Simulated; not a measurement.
Input and command of a calculation (plane waves; scalar-relativistic PAW potentials unless the input names others):

```yaml
crystal:
  lattice:
    - [4.9734953351, 0.0, 0.0]
    - [-2.4867476676, 4.3071733058, 0.0]
    - [0.0, 0.0, 5.2378170065]
  atoms:
    - { symbol: C, position: [0.1669483306, 0.3338966613, 0.0] }
    - { symbol: C, position: [0.1669483306, 0.8330516694, 0.0] }
    - { symbol: C, position: [0.6666666667, 0.3333333333, 0.0] }
    - { symbol: C, position: [0.6661033387, 0.8330516694, 0.0] }
    - { symbol: C, position: [0.3338966613, 0.1669483306, 0.0] }
    - { symbol: C, position: [0.3333333333, 0.6666666667, 0.0] }
    - { symbol: C, position: [0.8330516694, 0.1669483306, 0.0] }
    - { symbol: C, position: [0.8330516694, 0.6661033387, 0.0] }
    - { symbol: K, position: [0.0, 0.0, 0.5] }
basis:
  ecutwfc: 420
kpoints:
  mp_grid: { grid: [6, 6, 6] }
hamiltonian:
  xc: pbe
  dispersion: d3bj
  hubbard: { sites: [{ species: C, l: p, u_eff: -5.0 }] }
scf:
  occupations: { method: gaussian, width: 0.1 }
  max_iter: 100
output:
  forces: true
  eigenvalues: true
  stress: true
relax:
  adjacent_minimum: "off"
  f_tol: 0.025
  max_steps: 70
  cell: { stress_tol: 0.12 }
```

```bash
dft run input.yaml --threads 2 --pin off --max-ram 5120MiB --backend cpu --events-out ev --progress --plain --runs-dir out
```

Abridged log:
```
Basis set: ecut = 420 eV, 2183 PW (Γ), exchange–correlation on 72×72×72 points (8 copies of the dense FFT grid, shifted against one another)
Bands: 30, of which v1, the nominal top of the filled ones, is band 21 counted from 1 (20 counted from 0)
Symmetry: 24 space group operations
k-points: 28 of 216
SCF iter   1: F=—  HF=-3584.486881 eV  |F-HF|=—  |Δ(HF+E_count)|=         —  Δρ=9.40e-2  dr2=9.06e0  ethr=3.10e-3  ⟨swp⟩=7.6  Hψ=4436  notcnv=0  defer=7
SCF iter   2: F=—  HF=-3576.396861 eV  |F-HF|=—  |Δ(HF+E_count)|=    8.09e0  Δρ=2.70e-2  dr2=3.90e-1  ethr=3.10e-3  ⟨swp⟩=3.5  Hψ=2083  notcnv=0  defer=108
SCF iter   3: F=—  HF=-3576.587610 eV  |F-HF|=—  |Δ(HF+E_count)|=   1.91e-1  Δρ=7.99e-3  dr2=6.03e-2  ethr=9.50e-4  ⟨swp⟩=3.2  Hψ=1843  notcnv=0  defer=99
SCF iter   4: F=—  HF=-3576.581299 eV  |F-HF|=—  |Δ(HF+E_count)|=   6.31e-3  Δρ=2.36e-3  dr2=7.61e-3  ethr=1.47e-4  ⟨swp⟩=2.1  Hψ=1505  notcnv=0  defer=98
SCF iter   5: F=—  HF=-3576.580097 eV  |F-HF|=—  |Δ(HF+E_count)|=   1.20e-3  Δρ=5.56e-4  dr2=3.89e-4  ethr=1.86e-5  ⟨swp⟩=2.0  Hψ=1306  notcnv=0  defer=98
SCF iter   6: F=—  HF=-3576.580077 eV  |F-HF|=—  |Δ(HF+E_count)|=   2.03e-5  Δρ=1.46e-4  dr2=1.09e-5  ethr=9.49e-7  ⟨swp⟩=2.1  Hψ=1188  notcnv=0  defer=98
SCF iter   7: F=—  HF=-3576.580084 eV  |F-HF|=—  |Δ(HF+E_count)|=   7.77e-6  Δρ=5.56e-5  dr2=3.15e-6  ethr=2.65e-8  ⟨swp⟩=2.0  Hψ=1413  notcnv=0  defer=98
SCF iter   8: F=—  HF=-3576.580085 eV  |F-HF|=—  |Δ(HF+E_count)|=   2.42e-7  Δρ=1.55e-5  dr2=2.45e-7  ethr=7.68e-9  ⟨swp⟩=2.8  Hψ=1259  notcnv=0  defer=98
   ...
SCF iter   3: F=—  HF=-3576.579449 eV  |F-HF|=—  |Δ(HF+E_count)|=   2.74e-5  Δρ=8.98e-5  dr2=2.02e-5  ethr=1.86e-7  ⟨swp⟩=2.0  Hψ=1126  notcnv=0
SCF iter   4: F=—  HF=-3576.579447 eV  |F-HF|=—  |Δ(HF+E_count)|=   2.07e-6  Δρ=3.24e-5  dr2=1.86e-6  ethr=4.92e-8  ⟨swp⟩=2.0  Hψ=1216  notcnv=0
SCF iter   5: F=—  HF=-3576.579447 eV  |F-HF|=—  |Δ(HF+E_count)|=   4.69e-7  Δρ=1.17e-5  dr2=1.39e-7  ethr=4.53e-9  ⟨swp⟩=2.4  Hψ=1295  notcnv=0
SCF iter   6: F=-3576.579448 eV  HF=-3576.579447 eV  |F-HF|=3.50e-9  |Δ(HF+E_count)|=   2.34e-7  Δρ=2.30e-6  dr2=3.42e-9  ethr=2.09e-10  ⟨swp⟩=7.2  Hψ=3779  notcnv=0
SCF 2 converged in 6 iterations: F = -3576.579448 eV  dr2 = 3.42e-9
relax step   2: F+E_penalty+E_count = -3576.57944750 eV  Δ(F+E_penalty+E_count) = +6.372e-4 eV  max|allowed force component| = 1.396e-2 eV/Å  Δτ_max = 0.0002 Å  P = +0.014 GPa  Ω = 112.625 Å³  energy of the carried Pulay correction = -9.283e-4 eV  (6 SCF iters, dr2 threshold 8.57e-8 eV, accepted)
Initial wavefunctions: pseudopotential atomic-orbital guess (no wavefunctions were taken with the density)
SCF iter   1: F=—  HF=-3576.580574 eV  |F-HF|=—  |Δ(HF+E_count)|=         —  Δρ=2.41e-5  dr2=1.03e-7  ethr=4.79e-8  ⟨swp⟩=3.6  Hψ=7008  notcnv=0
SCF iter   2: F=—  HF=-3576.580575 eV  |F-HF|=—  |Δ(HF+E_count)|=   1.12e-6  Δρ=2.16e-6  dr2=4.77e-9  ethr=2.52e-10  ⟨swp⟩=2.4  Hψ=1439  notcnv=0
SCF iter   3: F=—  HF=-3576.580575 eV  |F-HF|=—  |Δ(HF+E_count)|=   1.65e-8  Δρ=7.79e-7  dr2=7.07e-10  ethr=1.26e-12  ⟨swp⟩=9.9  Hψ=4252  notcnv=0
SCF iter   4: F=-3576.580575 eV  HF=-3576.580575 eV  |F-HF|=4.64e-11  |Δ(HF+E_count)|=  3.19e-10  Δρ=2.77e-7  dr2=1.54e-10  ethr=1.26e-12  ⟨swp⟩=4.1  Hψ=2461  notcnv=0
SCF 3 converged in 4 iterations: F = -3576.580575 eV  dr2 = 1.54e-10
SCF converged after 4 iterations
Free energy (F): -3576.580575 eV
Harris-Foulkes:  -3576.580575 eV  (|F-HF|=4.64e-11)
Internal energy: -3576.566504 eV  (E = F + TS)
E sigma→0 (E₀):  -3576.573540 eV
Entropy (-TS):   -0.014071 eV (-1.563 meV/atom)
Fermi energy:    7.336628 eV
  E_disp       = -1.112820  (pairwise vdW)
--- Forces (eV/Å), atoms counted from 1 ---
  atom   1  C      0.00000000    -0.01396299     0.00000000
  atom   2  C     -0.01209230     0.00698149     0.00000000
  atom   3  C      0.00000000     0.00000000     0.00000000
  atom   4  C      0.01209230     0.00698149     0.00000000
  atom   5  C     -0.01209230    -0.00698149     0.00000000
  atom   6  C      0.00000000     0.00000000     0.00000000
  atom   7  C      0.01209230    -0.00698149     0.00000000
  atom   8  C      0.00000000     0.01396299     0.00000000
  atom   9  K      0.00000000     0.00000000     0.00000000
--- Stress (GPa, compression-positive) ---
       -0.004512       0.000000       0.000000
        0.000000      -0.004512       0.000000
        0.000000       0.000000       0.093762
  P = ⅓ Tr σ = 0.0282 GPa (0.282 kbar)
Occupation matrices written to <dir>
--- Relaxed structure (2 steps of the walk, 2 accepted, 1 SCFs on fresh bases) ---
  F+E_penalty+E_count = -3576.58057530 eV   max|allowed force component| = 1.396e-2 eV/Å   (the final SCF, on the basis selected at the relaxed cell)
  cell:  # Å, volume = 112.6255 Å³
    - [4.97411307, 0.0, 0.0]
    - [-2.48705653, 4.30770828, 0.0]
    - [0.0, 0.0, 5.25623341]
  atoms:
    - { symbol: C, position: [0.16692087, 0.33384175, 0.0] }
    - { symbol: C, position: [0.16692087, 0.83307912, 0.0] }
    - { symbol: C, position: [0.66666666, 0.33333333, 0.0] }
    - { symbol: C, position: [0.66615824, 0.83307912, 0.0] }
    - { symbol: C, position: [0.33384175, 0.16692087, 0.0] }
    - { symbol: C, position: [0.33333333, 0.66666666, 0.0] }
    - { symbol: C, position: [0.83307912, 0.16692087, 0.0] }
    - { symbol: C, position: [0.83307912, 0.66615824, 0.0] }
    - { symbol: K, position: [0.0, 0.0, 0.5] }
```

Q: Find the fault.

A: The fault is an enormous or negative U (hamiltonian.hubbard: not typed → {"sites": [{"species": "C", "l": "p", "u_eff": -5.0}]}, the first being the value of the sound run). Setting it back cures it. The run converged all the same, with an energy at zero smearing 3.3 eV/atom below the reference's (the Hamiltonian itself differs), a relaxed volume of 12.51 Å³/atom, pressure 0.03 GPa, largest force 0.014 eV/Å, no gap on the mesh, so convergence alone doesn't show that an input is right. A reference run from the same start on usual settings converged, and the end of its own relaxation has a relaxed volume of 12.47 Å³/atom, pressure 0.01 GPa, largest force 0.000 eV/Å, no gap on the mesh.

It took 6.3 s on 2 threads of Intel(R) Xeon(R) 6975P-C (Granite Rapids), on a shared host, peak memory 0.52 GiB.